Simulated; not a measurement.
Input and command of a plane-wave DFT calculation:

```yaml
crystal:
  lattice:
    - [4.445276679, 0.0, 0.0]
    - [-2.2226383395, 3.8497225309, 0.0]
    - [0.0, 0.0, 4.834523407]
  atoms:
    - { symbol: Ca, position: [0.3333333333, 0.6666666667, 0.0] }
    - { symbol: Ga, position: [0.0, 0.0, 0.6164] }
    - { symbol: Sn, position: [0.6666666667, 0.3333333333, 0.4465] }
    - { symbol: H, position: [0.0, 0.0, 0.964] }
basis:
  ecutwfc: 420
kpoints:
  mp_grid: { grid: [12, 12, 8] }
hamiltonian:
  xc: pbesol
scf:
  occupations: { method: gaussian, width: 0.03 }
output:
  forces: true
  stress: true
  eigenvalues: true
```

```bash
dft run input.yaml --threads 1 --pin off --max-ram 2560MiB --backend cpu --events-out ev --progress --plain --runs-dir out
```

Processor: Arm Neoverse V2, 1 thread, on a host shared with other jobs.

Task: How long does it run, and how much memory does it take?

Result: About 24 s on 1 thread of Arm Neoverse V2, with other jobs on the host, peak memory 0.47 GiB. It solves 23 bands at 131 k points (the mesh reduced by symmetry) with about 1595 plane waves, in 7 SCF iterations.
